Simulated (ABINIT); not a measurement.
# AlAs (F-43m) in ABINIT: further runs, part 2 of 2

ABINIT 10.8.3 (patched build). Earlier steps stand in the parts before.

### 3 Band structure, r2SCAN

run.abi reads:

```
# Datasets: ground state, then fixed potential
ndtset 2

# Pseudopotentials
pp_dirpath "./"
pseudos "As.GGA_PBE-JTH.xml, Al.GGA_PBE-JTH.xml"

# Structure
acell 3*1.0 Angstrom
rprim
     0.0000000000     2.8304000000     2.8304000000
     2.8304000000     0.0000000000     2.8304000000
     2.8304000000     2.8304000000     0.0000000000
ntypat 2
znucl 33 13
natom 2
typat 1 2
xred
     0.7500000000     0.7500000000     0.7500000000
     0.0000000000     0.0000000000     0.0000000000

# Plane-wave basis
ecut 18.0
pawecutdg 36.0

# Exchange and correlation
ixc -497498
usekden 1
pawxcdev 0

# Bands and occupations
occopt 3
tsmear 0.00183747

# SCF cycle
nstep 100

# Output
iomode 3
prtwf 0
prteig 0
prtebands 0
enunit 1
prtden1 1
prtkden1 1

# Dataset 1
kptopt1 1
ngkpt1 8 8 8
nshiftk1 1
shiftk1 0.0 0.0 0.0
nband1 13
tolvrs1 1.0e-7

# Dataset 2: bands along G-X-W-K-G-L-U-W-L-K
iscf2 -2
getden2 1
getkden2 1
nband2 19
nbdbuf2 4
tolwfr2 1.0e-11
kptopt2 -9
ndivsm2 6
prteig2 1
prtvol2 -3
kptbounds2
     0.0000000000     0.0000000000     0.0000000000
     0.5000000000     0.0000000000     0.5000000000
     0.5000000000     0.2500000000     0.7500000000
     0.3750000000     0.3750000000     0.7500000000
     0.0000000000     0.0000000000     0.0000000000
     0.5000000000     0.5000000000     0.5000000000
     0.6250000000     0.2500000000     0.6250000000
     0.5000000000     0.2500000000     0.7500000000
     0.5000000000     0.5000000000     0.5000000000
     0.3750000000     0.3750000000     0.7500000000
```

Potentials or basis: JTH PAW PBE v2.0.

Run with:

```
$ mpirun --bind-to none -np 4 abinit run.abi > log 2>&1
```

run.abo:

```text
.Version 10.8.3 of ABINIT
 DATASET    1 : space group F-4 3 m (#216); Bravais cF (face-center cubic)
================================================================================
 Values of the parameters that define the memory need for DATASET  1.
     intxc =       0    ionmov =       0      iscf =      17    lmnmax =      18
     lnmax =       6     mgfft =      30  mpssoang =       3    mqgrid =    3001
     natom =       2  nloc_mem =       2    nspden =       1   nspinor =       1
    nsppol =       1      nsym =      24    n1xccc =       1    ntypat =       2
    occopt =       3   xclevel =       2
       mpw =        1135          nfft =       27000          nkpt =          29
Pmy_natom=         1
 PAW method is used; the additional fine FFT grid is defined by:
   mgfftf=        45    nfftf =     91125
================================================================================
================================================================================

 DATASET    2 : space group F-4 3 m (#216); Bravais cF (face-center cubic)
================================================================================
 Values of the parameters that define the memory need for DATASET  2.
     intxc =       0    ionmov =       0      iscf =      -2    lmnmax =      18
     lnmax =       6     mgfft =      30  mpssoang =       3    mqgrid =    3001
     natom =       2  nloc_mem =       2    nspden =       1   nspinor =       1
    nsppol =       1      nsym =      24    n1xccc =       1    ntypat =       2
    occopt =       3   xclevel =       2
       mpw =        1135          nfft =       27000          nkpt =         103
Pmy_natom=         1
 PAW method is used; the additional fine FFT grid is defined by:
   mgfftf=        45    nfftf =     91125
================================================================================
================================================================================

--------------------------------------------------------------------------------
------------- Echo of variables that govern the present computation ------------
--------------------------------------------------------------------------------
 -outvars: echo values of preprocessed input variables --------
            acell      1.8897261259E+00  1.8897261259E+00  1.8897261259E+00 Bohr
              amu      7.49215900E+01  2.69815390E+01
             ecut      1.80000000E+01 Hartree
           enunit           1
           getden1          0
           getden2          1
          getkden1          0
          getkden2          1
             iscf1         17
             iscf2         -2
              ixc     -497498
           jdtset        1    2
           kptopt1          1
           kptopt2         -9
         kptrlatt        8    0    0      0    8    0      0    0    8
          kptrlen1     6.05134157E+01
          kptrlen2     3.00000000E+01
            natom           2
            nband1         13
            nband2         19
           nbdbuf1          0
           nbdbuf2          4
           ndtset           2
           ndivsm1          0
           ndivsm2          6
            ngfft          30      30      30
          ngfftdg          45      45      45
             nkpt1         29
             nkpt2        103
            nstep         100
             nsym          24
           ntypat           2
           occopt           3
        pawecutdg      3.60000000E+01 Hartree
         pawxcdev           0
        prtebands           0
           prteig1          0
           prteig2          1
[... 1087 lines left out ...]
 -3.2174E-02  3.3169E-02  9.3350E-02  2.5879E-01  3.6231E-01  4.8649E-01
  4.9602E-01  5.0791E-01  5.4656E-01  7.3737E-01  7.6832E-01  7.8516E-01
  8.0080E-01

Result for kinetic energy density :

--------------------------------------------------------------------------------
 Total kinetic energy density [Ha/Bohr^3]
)     Maximum=    1.9950E-01  at reduced coord.    0.7333    0.7333    0.8444
)     Minimum=    1.2059E-03  at reduced coord.    0.2444    0.2444    0.2444
   Integrated=    4.7736E+00
--------------------------------------------------------------------------------

--- !ResultsGS
iteration_state: {dtset: 2, }
comment   : Summary of ground state results
lattice_vectors:
- [  0.0000000,   5.3486808,   5.3486808, ]
- [  5.3486808,   0.0000000,   5.3486808, ]
- [  5.3486808,   5.3486808,   0.0000000, ]
lattice_lengths: [   7.56418,    7.56418,    7.56418, ]
lattice_angles: [ 60.000,  60.000,  60.000, ] # degrees, (23, 13, 12)
lattice_volume:   3.0603426E+02
convergence: {deltae:  0.000E+00, res2:  0.000E+00, residm:  9.986E-12, diffor:  0.000E+00, }
etotal    :  -1.06876813E+02
entropy   :   0.00000000E+00
fermie    :   1.95448006E-01
cartesian_stress_tensor: null
pressure_GPa: null
xred      :
- [  7.5000E-01,   7.5000E-01,   7.5000E-01, As]
- [  0.0000E+00,   0.0000E+00,   0.0000E+00, Al]
cartesian_forces: null
force_length_stats: {min: null, max: null, mean: null, }
...

 Integrated electronic density in atomic spheres:
 ------------------------------------------------
 Atom  Sphere_radius  Integrated_density
    1        2.10392         12.78886711
    2        1.90363          0.72348277

================================================================================

 ----iterations are completed or convergence reached----

 Mean square residual over all n,k,spin=   51.039E-13; max=  99.859E-13
 reduced coordinates (array xred) for    2 atoms
       0.750000000000      0.750000000000      0.750000000000
       0.000000000000      0.000000000000      0.000000000000

 cartesian coordinates (angstrom) at end:
    1      4.24560000000000     4.24560000000000     4.24560000000000
    2      0.00000000000000     0.00000000000000     0.00000000000000
 length scales=  1.889726125908  1.889726125908  1.889726125908 bohr
              =  1.000000000000  1.000000000000  1.000000000000 angstroms
 Eigenvalues (   eV  ) for nkpt= 103  k points:
 kpt#   1, nband= 19, wtk=  1.00000, kpt=  0.0000  0.0000  0.0000 (reduced coord)
 -30.71897  -30.71897  -30.71897  -30.70834  -30.70834   -7.92608    4.41314    4.41314
   4.41314    7.08172    9.10499    9.10499    9.10499   14.04286   14.04286   14.12844
  16.73312   16.73312   16.73312
 kpt#   2, nband= 19, wtk=  1.00000, kpt=  0.0294  0.0000  0.0294 (reduced coord)
 -30.71897  -30.71895  -30.71895  -30.70834  -30.70833   -7.91406    4.30176    4.37899
   4.37899    7.19968    9.06153    9.15805    9.15805   13.88026   14.05932   14.19764
  16.76091   16.76091   16.84427
 kpt#   3, nband= 19, wtk=  1.00000, kpt=  0.0588  0.0000  0.0588 (reduced coord)
 -30.71900  -30.71889  -30.71889  -30.70836  -30.70830   -7.87814    4.01420    4.28136
   4.28136    7.50404    8.93843    9.31204    9.31204   13.47763   14.10843   14.39986
  16.84404   16.84404   17.09952
 kpt#   4, nband= 19, wtk=  1.00000, kpt=  0.0882  0.0000  0.0882 (reduced coord)
 -30.71903  -30.71880  -30.71880  -30.70838  -30.70826   -7.81865    3.62895    4.13305
   4.13305    7.90590    8.75372    9.55373    9.55373   12.97869   14.18988   14.71597
  16.98262   16.98262   17.39124
 kpt#   5, nband= 19, wtk=  1.00000, kpt=  0.1176  0.0000  0.1176 (reduced coord)
[... 381 lines left out ...]
   2.84857    7.48500   10.90194   11.78222   11.93585   14.24539   14.89668   18.21779
  20.10779   20.36717   22.79977
 kpt# 101, nband= 19, wtk=  1.00000, kpt=  0.4000  0.4000  0.7000 (reduced coord)
 -30.71886  -30.71748  -30.71722  -30.70852  -30.70777   -5.99026   -0.83919    0.96012
   2.72879    7.31118   10.76693   12.24108   12.32871   14.05783   14.75503   19.04653
  20.34541   20.80526   22.37863
 kpt# 102, nband= 19, wtk=  1.00000, kpt=  0.3875  0.3875  0.7250 (reduced coord)
 -30.71898  -30.71737  -30.71713  -30.70859  -30.70771   -5.92984   -0.84121    0.86889
   2.62482    7.16126   10.32690   12.84627   12.89553   13.87317   14.71701   19.83374
  20.52719   21.19131   21.97870
 kpt# 103, nband= 19, wtk=  1.00000, kpt=  0.3750  0.3750  0.7500 (reduced coord)
 -30.71910  -30.71727  -30.71706  -30.70865  -30.70765   -5.89410   -0.87550    0.90258
   2.54017    7.04207    9.85889   13.23806   13.49752   13.82096   14.87267   20.06476
  20.90702   21.36516   21.79091

== END DATASET(S) ==============================================================
================================================================================

 -outvars: echo values of variables after computation  --------
            acell      1.8897261259E+00  1.8897261259E+00  1.8897261259E+00 Bohr
           etotal1    -1.0687681294E+02
            fcart1    -1.0068446072E-28  2.7945551630E-45  1.0068446072E-28
                       1.0068446072E-28 -2.7945551630E-45 -1.0068446072E-28
            rprim      0.0000000000E+00  2.8304000000E+00  2.8304000000E+00
                       2.8304000000E+00  0.0000000000E+00  2.8304000000E+00
                       2.8304000000E+00  2.8304000000E+00  0.0000000000E+00
           strten1    -1.8415992139E-05 -1.8415992139E-05 -1.8415992139E-05
                       0.0000000000E+00  0.0000000000E+00  0.0000000000E+00
           xangst      4.2456000000E+00  4.2456000000E+00  4.2456000000E+00
                       0.0000000000E+00  0.0000000000E+00  0.0000000000E+00
             xred      7.5000000000E-01  7.5000000000E-01  7.5000000000E-01
                       0.0000000000E+00  0.0000000000E+00  0.0000000000E+00
 Calculation completed.
```

What came out:

- Free energy: -2908.2662 eV
- Pressure: 0.5 GPa
- Band gap on the k mesh: 1.80 eV, indirect (least direct gap 2.67 eV)
- Band gap along the path: 1.80 eV, indirect (least direct gap 2.67 eV)
- Valence electrons inside the program's atomic spheres: As 12.79; Al 0.72

Levels at the corners of the path, in eV from the valence-band top:
```tsv
point	band 6	band 7	band 8	band 9	band 10	band 11	band 12	band 13
Γ	-12.34	0.00	0.00	0.00	2.67	4.69	4.69	4.69
X	-10.27	-5.56	-2.26	-2.26	1.80	2.68	11.20	11.20
W	-10.24	-5.20	-3.28	-2.89	4.74	6.17	6.29	6.57
K	-10.31	-5.29	-3.51	-1.87	2.63	5.45	8.82	9.08
Γ	-12.34	0.00	0.00	0.00	2.67	4.69	4.69	4.69
L	-10.85	-5.72	-0.86	-0.86	2.63	5.11	5.11	8.41
U	-10.31	-5.29	-3.51	-1.87	2.63	5.45	8.82	9.08
W	-10.24	-5.20	-3.28	-2.89	4.74	6.17	6.29	6.57
L	-10.85	-5.72	-0.86	-0.86	2.63	5.11	5.11	8.41
K	-10.31	-5.29	-3.51	-1.87	2.63	5.45	8.82	9.08
```

Caveat: totals of a meta-GGA on PAW files have another zero than those of a GGA; the PAW data sets were made with another functional, which shifts forces and pressure a little.
